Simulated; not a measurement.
# WN2 (P6_3/mmc): bands and what follows from them, part 2 of 2

What do the bands of WN2 (P6_3/mmc) imply? The runs give effective masses.

DFT PBE with spin–orbit coupling, plane waves, PAW. Earlier steps stand in the parts before.

**3. Levels about the band edges**

input.yaml

```yaml
crystal:
  lattice:
    - [2.9225576371, 0.0, 0.0]
    - [-1.4612788186, 2.5310091578, 0.0]
    - [0.0, 0.0, 7.7613956545]
  atoms:
    - { symbol: "N", position: [0.0, 0.0, 0.9095909] }
    - { symbol: "N", position: [0.0, 0.0, 0.0904091] }
    - { symbol: "N", position: [0.0, 0.0, 0.4095909] }
    - { symbol: "N", position: [0.0, 0.0, 0.5904091] }
    - { symbol: W, position: [0.3333333333, 0.6666666667, 0.75] }
    - { symbol: W, position: [0.6666666667, 0.3333333333, 0.25] }
basis:
  ecutwfc: 420
  ecutrho_ratio: 4
kpoints:
  mp_grid: { grid: [10, 10, 4] }
hamiltonian:
  xc: pbe
scf:
  occupations: { method: gaussian, width: 0.05 }
output:
  forces: true
  stress: true
  eigenvalues: true
  populations: true
  eigenstates:
    kpoints:
      - [0.285714286, 0.357142857, -0.5]
      - [0.29129596, 0.35435202, -0.5]
      - [0.280132612, 0.359933694, -0.5]
      - [0.285714286, 0.361976729, -0.5]
      - [0.285714286, 0.352308986, -0.5]
      - [0.285714286, 0.357142857, -0.485176826]
      - [0.285714286, 0.357142857, -0.514823174]
      - [0.289661125, 0.358587501, -0.5]
      - [0.281767446, 0.355698214, -0.5]
      - [0.289661125, 0.355169437, -0.489518433]
      - [0.281767446, 0.359116277, -0.510481567]
      - [0.285714286, 0.36056092, -0.489518433]
      - [0.285714286, 0.353724794, -0.510481567]
      - [0.288936867, 0.358322404, -0.491441837]
      - [0.282491705, 0.355963311, -0.508558163]
      - [0.285714286, 0.285714286, 0.0]
      - [0.29129596, 0.282923449, 0.0]
      - [0.280132612, 0.288505123, 0.0]
      - [0.285714286, 0.290548157, 0.0]
      - [0.285714286, 0.280880414, 0.0]
      - [0.285714286, 0.285714286, 0.014823174]
      - [0.285714286, 0.285714286, -0.014823174]
      - [0.289661125, 0.287158929, 0.0]
      - [0.281767446, 0.284269642, 0.0]
      - [0.289661125, 0.283740866, 0.010481567]
      - [0.281767446, 0.287687705, -0.010481567]
      - [0.285714286, 0.289132349, 0.010481567]
      - [0.285714286, 0.282296222, -0.010481567]
      - [0.288936867, 0.286893832, 0.008558163]
      - [0.282491705, 0.284534739, -0.008558163]
    de_dk: true
    e_range: [-1.17310321007, 1.238161093442]
magnetization:
  noncollinear: true
  spin_orbit: true
```

Run with:

```bash
$ dft run input.yaml --threads 8 --pin off --max-ram 15360MiB --backend cpu --events-out ev --progress --plain --runs-dir out
```

Log (excerpt; [...] marks lines left out):

```text
Warning: RAYON_NUM_THREADS=8 ignored (pool sized by the plan → 8); use --threads N
[...]
Pseudopotentials: kind: paw_fr
Pseudopotential: N, paw_fr, valence charge 5, recommended cutoff 420 eV (normal), N.paw#standard-fr
Pseudopotential: W, paw_fr, valence charge 14, recommended cutoff 420 eV (normal), W.paw#standard-fr
Functional definition: PBE
[...]
non-collinear run that drives no moment, with spin-orbit: no starting moment large enough to seed its density (crystal.atoms[].spin), no starting occupations that ask for one, no magnetisation constraint and no magnetic field, so the semilocal B_xc is pinned to zero
Crystal: 6 atoms, lattice volume = 57.411 Å³
Basis set: ecut = 420 eV, 1117 PW (Γ), exchange–correlation on 40×40×108 points (8 copies of the dense FFT grid, shifted against one another)
Bands: 60, of which v1, the nominal top of the filled ones, is band 48 counted from 1 (47 counted from 0)
[...]
Free energy (F): -22356.407748 eV
[...]
E sigma→0 (E₀):  -22356.407748 eV
Fermi energy:    18.179305 eV
[...]
--- Forces (eV/Å), atoms counted from 1 ---
  atom   1  N     -0.00000000    -0.00000000     0.05136541
  atom   2  N      0.00000000     0.00000000    -0.05136541
  atom   3  N      0.00000000     0.00000000     0.05136541
  atom   4  N     -0.00000000     0.00000000    -0.05136541
  atom   5  W     -0.00000000     0.00000000     0.00000000
  atom   6  W      0.00000000    -0.00000000     0.00000000
[...]
--- Stress (GPa, compression-positive) ---
        2.707210      -0.000000       0.000000
       -0.000000       2.707210       0.000000
        0.000000       0.000000       3.925387
  P = ⅓ Tr σ = 3.1133 GPa (31.133 kbar)
--- Band table (eV; the first three rows and the last of 42) ---
[...]
--- Löwdin populations: 6 sites ---
  site symbol       q [e]
     0      N      5.4106
     1      N      5.4106
     2      N      5.4106
     3      N      5.4106
     4      W     13.0527
     5      W     13.0527
  spilling = 0.005255 (of n_electrons = 48.000000)
```

Wall time 5.5 s (8 threads of Intel Xeon Platinum 8488C (Sapphire Rapids), shared host); peak memory 0.92 GiB.

Read off: volume 9.569 Å³/atom, pressure 3.11 GPa, mesh gap 1.33 eV.

**4. Levels about the band edges**

input.yaml

```yaml
crystal:
  lattice:
    - [2.9225576371, 0.0, 0.0]
    - [-1.4612788186, 2.5310091578, 0.0]
    - [0.0, 0.0, 7.7613956545]
  atoms:
    - { symbol: "N", position: [0.0, 0.0, 0.9095909] }
    - { symbol: "N", position: [0.0, 0.0, 0.0904091] }
    - { symbol: "N", position: [0.0, 0.0, 0.4095909] }
    - { symbol: "N", position: [0.0, 0.0, 0.5904091] }
    - { symbol: W, position: [0.3333333333, 0.6666666667, 0.75] }
    - { symbol: W, position: [0.6666666667, 0.3333333333, 0.25] }
basis:
  ecutwfc: 420
  ecutrho_ratio: 4
kpoints:
  mp_grid: { grid: [10, 10, 4] }
hamiltonian:
  xc: pbe
scf:
  occupations: { method: gaussian, width: 0.05 }
output:
  forces: true
  stress: true
  eigenvalues: true
  populations: true
  eigenstates:
    kpoints:
      - [0.322893458, 0.338636479, -0.50408862]
      - [0.328475132, 0.335845642, -0.50408862]
      - [0.317311784, 0.341427316, -0.50408862]
      - [0.322893458, 0.34347035, -0.50408862]
      - [0.322893458, 0.333802607, -0.50408862]
      - [0.322893458, 0.338636479, -0.489265446]
      - [0.322893458, 0.338636479, -0.518911793]
      - [0.326840298, 0.340081122, -0.50408862]
      - [0.318946619, 0.337191835, -0.50408862]
      - [0.326840298, 0.336663059, -0.493607053]
      - [0.318946619, 0.340609899, -0.514570186]
      - [0.322893458, 0.342054542, -0.493607053]
      - [0.322893458, 0.335218416, -0.514570186]
      - [0.326116039, 0.339816025, -0.495530456]
      - [0.319670877, 0.337456932, -0.512646783]
      - [0.26769589, 0.267870142, 0.000350998]
      - [0.273277564, 0.265079305, 0.000350998]
      - [0.262114216, 0.270660979, 0.000350998]
      - [0.26769589, 0.272704014, 0.000350998]
      - [0.26769589, 0.263036271, 0.000350998]
      - [0.26769589, 0.267870142, 0.015174172]
      - [0.26769589, 0.267870142, -0.014472175]
      - [0.27164273, 0.269314786, 0.000350998]
      - [0.263749051, 0.266425499, 0.000350998]
      - [0.27164273, 0.265896723, 0.010832565]
      - [0.263749051, 0.269843562, -0.010130568]
      - [0.26769589, 0.271288206, 0.010832565]
      - [0.26769589, 0.264452079, -0.010130568]
      - [0.270918471, 0.269049689, 0.008909162]
      - [0.264473309, 0.266690596, -0.008207165]
    de_dk: true
    e_range: [-1.17310321007, 1.238161093442]
magnetization:
  noncollinear: true
  spin_orbit: true
```

Run with:

```bash
$ dft run input.yaml --threads 8 --pin off --max-ram 15360MiB --backend cpu --events-out ev --progress --plain --runs-dir out
```

Log (excerpt; [...] marks lines left out):

```text
Warning: RAYON_NUM_THREADS=8 ignored (pool sized by the plan → 8); use --threads N
[...]
[... 4 set-up lines as earlier in the session ...]
[...]
non-collinear run that drives no moment, with spin-orbit: no starting moment large enough to seed its density (crystal.atoms[].spin), no starting occupations that ask for one, no magnetisation constraint and no magnetic field, so the semilocal B_xc is pinned to zero
Crystal: 6 atoms, lattice volume = 57.411 Å³
Basis set: ecut = 420 eV, 1117 PW (Γ), exchange–correlation on 40×40×108 points (8 copies of the dense FFT grid, shifted against one another)
Bands: 60, of which v1, the nominal top of the filled ones, is band 48 counted from 1 (47 counted from 0)
[...]
Free energy (F): -22356.407748 eV
[...]
E sigma→0 (E₀):  -22356.407748 eV
Fermi energy:    18.179305 eV
[...]
--- Forces (eV/Å), atoms counted from 1 ---
  atom   1  N     -0.00000000    -0.00000000     0.05136541
  atom   2  N      0.00000000     0.00000000    -0.05136541
  atom   3  N      0.00000000     0.00000000     0.05136541
  atom   4  N     -0.00000000     0.00000000    -0.05136541
  atom   5  W     -0.00000000     0.00000000     0.00000000
  atom   6  W      0.00000000    -0.00000000     0.00000000
[...]
--- Stress (GPa, compression-positive) ---
        2.707210      -0.000000       0.000000
       -0.000000       2.707210       0.000000
        0.000000       0.000000       3.925387
  P = ⅓ Tr σ = 3.1133 GPa (31.133 kbar)
--- Band table (eV; the first three rows and the last of 42) ---
[...]
--- Löwdin populations: 6 sites ---
  site symbol       q [e]
     0      N      5.4106
     1      N      5.4106
     2      N      5.4106
     3      N      5.4106
     4      W     13.0527
     5      W     13.0527
  spilling = 0.005255 (of n_electrons = 48.000000)
```

Wall time 5.3 s (8 threads of Intel Xeon Platinum 8488C (Sapphire Rapids), shared host); peak memory 0.92 GiB.

This gives: volume 9.569 Å³/atom, pressure 3.11 GPa, mesh gap 1.33 eV.

**5. Masses at the band edges**

Effective masses from the curvatures, in electron masses (holes for the valence edge):

```
      edge  band from the edge  degeneracy     x     y     z  [110]  [111]
   valence                   1           2  0.44  0.40  0.58   0.42   0.47
   valence                   2           2  0.44  0.40  0.58   0.42   0.47
conduction                   1           2  0.35  0.45  0.46   0.50   0.49
conduction                   2           2  0.35  0.45  0.46   0.50   0.49
```

The edges lie at k = (0.32, 0.34, -0.50) and (0.27, 0.27, 0.00).

**6. Results**

The summary covers parts 1 to 2.

| quantity | value |
| --- | --- |
| gap | 1.08 eV on the path |
| mass at the valence edge, x y z | 0.44 0.40 0.58 |
| mass at the conduction edge, x y z | 0.35 0.45 0.46 |

The valence top lies at H and the conduction bottom between K and Γ, 1.08 eV higher: an indirect gap. It is the Kohn-Sham gap of a semilocal functional; such gaps usually fall short of measured ones. Electrons are lighter than the top holes: the harmonic means over x, y and z are 0.41 and 0.46. An edge isn't at an exact extremum, so its masses are rough.
